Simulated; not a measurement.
Input for the program (plane-wave DFT, PAW):

```yaml
crystal:
  lattice:
    - [1.5400638747, 0.8891726333, 4.4072458734]
    - [-1.6279010102, 0.8843551979, 4.4395776542]
    - [-0.0480905891, -1.8519581284, 4.4395678466]
  atoms:
    - { symbol: Sc, position: [0.0060392593, -0.0061509316, -0.0061509316] }
    - { symbol: H, position: [0.5248613757, 0.4861684832, 0.4861684832] }
    - { symbol: O, position: [0.5841996168, 0.5975614259, 0.5975614259] }
    - { symbol: O, position: [0.3848997482, 0.4224210225, 0.4224210225] }
basis:
  ecutwfc: 420
kpoints:
  mp_grid: { grid: [9, 9, 9] }
hamiltonian:
  xc: pbesol
scf:
  occupations: { method: gaussian, width: 0.02 }
output:
  forces: true
  stress: true
  eigenvalues: true
```

It can be run as
```bash
dft run input.yaml --threads 1 --pin off --backend cpu --events-out ev --progress --plain --runs-dir out  # memory cap (--max-ram) not shown
```

Level of theory: DFT PBEsol, scalar-relativistic, plane waves, PAW.

Part of what the program printed, abridged:

```
Warning: 1 symmetry operations that the atoms keep within the bar at which the run's group was sought (crystal.symmetry.tolerance 1.0e-5, or twice it) were not taken beside the 1 unitary ones that the detection took (of a slab, those that keep its plane). ...
Pseudopotentials: kind: paw
Pseudopotential: Sc, paw, valence charge 11, recommended cutoff 420 eV (normal)
Pseudopotential: H, paw, valence charge 1, recommended cutoff 420 eV (normal)
Pseudopotential: O, paw, valence charge 6, recommended cutoff 420 eV (normal)
Functional definition: PBEsol
Crystal: 4 atoms, lattice volume = 38.420 Å³
Basis set: ecut = 420 eV, 731 PW (Γ), FFT grids on a1−a3, a2−a3, a1, exchange–correlation on 48×48×64 points (8 copies of the dense FFT grid, shifted against one another)
Bands: 16, of which v1, the nominal top of the filled ones, is band 12 counted from 1 (11 counted from 0)
Symmetry: 1 space group operations
Space group: P1 (ITA 1), of the structure as read, at distance tolerance 3.4e-5 Å
k-points: 365 of 729 (time reversal used)
Initial density: superposition of atomic densities (neutral atoms: chi_scale 0, normalization atom), corrected by the library's trained network
Initial wavefunctions: pseudopotential atomic-orbital guess
Functional: x = pbesol(κ = 0.804, μ = 0.12345679), c = pbesol(β = 0.046)
SCF iter   1: F=—  HF=-3254.097034 eV  |F-HF|=—  |Δ(HF+E_count)|=         —  Δρ=1.65e-2  dr2=9.46e-2  ethr=1.77e-3  ⟨swp⟩=5.1  Hψ=26378  notcnv=0
SCF iter   2: F=—  HF=-3254.087703 eV  |F-HF|=—  |Δ(HF+E_count)|=   9.33e-3  Δρ=1.26e-2  dr2=5.14e-2  ethr=3.94e-4  ⟨swp⟩=2.1  Hψ=12822  notcnv=0
SCF iter   3: F=—  HF=-3254.074480 eV  |F-HF|=—  |Δ(HF+E_count)|=   1.32e-2  Δρ=1.79e-3  dr2=7.45e-4  ethr=2.14e-4  ⟨swp⟩=2.0  Hψ=9499  notcnv=0
SCF iter   4: F=—  HF=-3254.074617 eV  |F-HF|=—  |Δ(HF+E_count)|=   1.37e-4  Δρ=4.09e-4  dr2=3.40e-5  ethr=3.11e-6  ⟨swp⟩=2.1  Hψ=11362  notcnv=0
SCF iter   5: F=—  HF=-3254.074634 eV  |F-HF|=—  |Δ(HF+E_count)|=   1.68e-5  Δρ=1.92e-4  dr2=1.11e-5  ethr=1.42e-7  ⟨swp⟩=2.1  Hψ=8513  notcnv=0
SCF iter   6: F=—  HF=-3254.074635 eV  |F-HF|=—  |Δ(HF+E_count)|=   7.16e-7  Δρ=1.09e-4  dr2=4.22e-6  ethr=4.63e-8  ⟨swp⟩=2.3  Hψ=8550  notcnv=0
SCF iter   7: F=—  HF=-3254.074634 eV  |F-HF|=—  |Δ(HF+E_count)|=   7.37e-7  Δρ=2.72e-5  dr2=2.38e-7  ethr=1.76e-8  ⟨swp⟩=2.0  Hψ=7546  notcnv=0
SCF iter   8: F=-3254.074634 eV  HF=-3254.074634 eV  |F-HF|=1.06e-9  |Δ(HF+E_count)|=   4.00e-8  Δρ=3.83e-6  dr2=3.37e-9  ethr=4.17e-10  ⟨swp⟩=5.8  Hψ=23278  notcnv=0
SCF 1 converged in 8 iterations: F = -3254.074634 eV  dr2 = 3.37e-9
SCF converged after 8 iterations
Free energy (F): -3254.074634 eV
Harris-Foulkes:  -3254.074634 eV  (|F-HF|=1.06e-9)
Internal energy: -3254.074634 eV  (E = F + TS)
E sigma→0 (E₀):  -3254.074634 eV
Fermi energy:    8.703797 eV
--- Per-component energies (eV) ---
  E_band       = -184.205851
  E_kinetic    = 630.504885
  E_local      = -1673.752035  (includes V_loc(G=0)·N_el)
  E_nonlocal   = 177.798352
  E_hartree    = 599.363735
  E_xc         = -260.899667
  E_vxc        = -331.080420  (∫ρ·V_xc dr)
  E_paw        = -1236.470294  (= ΣΔE_a)
  E_vpaw       = -186.407505  (= ΣTr[D̂ρ^β])
  E_aug_tail   = 0.004155  (compensation charges beyond the density's cutoff)
  E_ewald      = -1490.823366
  E_core_change = 0.199601  (= ΣΔE_core)
  E_smearing   =  0.000000  (= −TS)
--- Forces (eV/Å), atoms counted from 1 ---
  atom   1  Sc    -0.36556502    -0.21105442     0.38227785
  atom   2  H     -0.51102296    -0.29504159    -0.42099458
  atom   3  O      0.10922374     0.06314152    -0.85629224
  atom   4  O      0.76736648     0.44295579     0.89500942
--- Stress (GPa, compression-positive) ---
        6.740703      -1.208071       2.772779
       -1.208071       8.134954       1.600070
        2.772779       1.600070       5.197341
  P = ⅓ Tr σ = 6.6910 GPa (66.910 kbar)
--- Band table (eV; the first three rows and the last of 365) ---
  k-point 0: bands = ["-40.1739", "-19.1273", "-18.6988", "-18.6956", "-11.1890", "-8.7284", "-0.1180", "3.9552", "3.9769", "5.9521", "5.9686", "6.3603", "11.5180", "11.6368", "11.7275", "12.9821"]
  k-point 1: bands = ["-40.1644", "-19.1033", "-18.8009", "-18.7133", "-11.0465", "-8.8165", "0.0326", "3.9252", "4.0597", "5.4684", "5.8633", "6.4321", "11.5058", "11.7426", "11.9515", "13.3232"]
  k-point 2: bands = ["-40.1401", "-19.0705", "-19.0217", "-18.7532", "-10.6932", "-9.0389", "0.4347", "3.8323", "4.2333", "4.5981", "5.6459", "6.4599", "11.3761", "11.9956", "12.3718", "14.1203"]
  k-point 364: bands = ["-40.0967", "-19.4502", "-18.9252", "-18.8195", "-10.0805", "-9.4480", "1.3591", "2.7306", "4.1814", "5.0249", "5.2706", "5.7303", "11.3237", "12.4113", "12.8640", "14.6229"]
```

The run converged.

Time and hardware: the PBEsol single point behind this (4 atoms in its input) took 36 s of wall time on one thread (processor not recorded). The program was a development build.
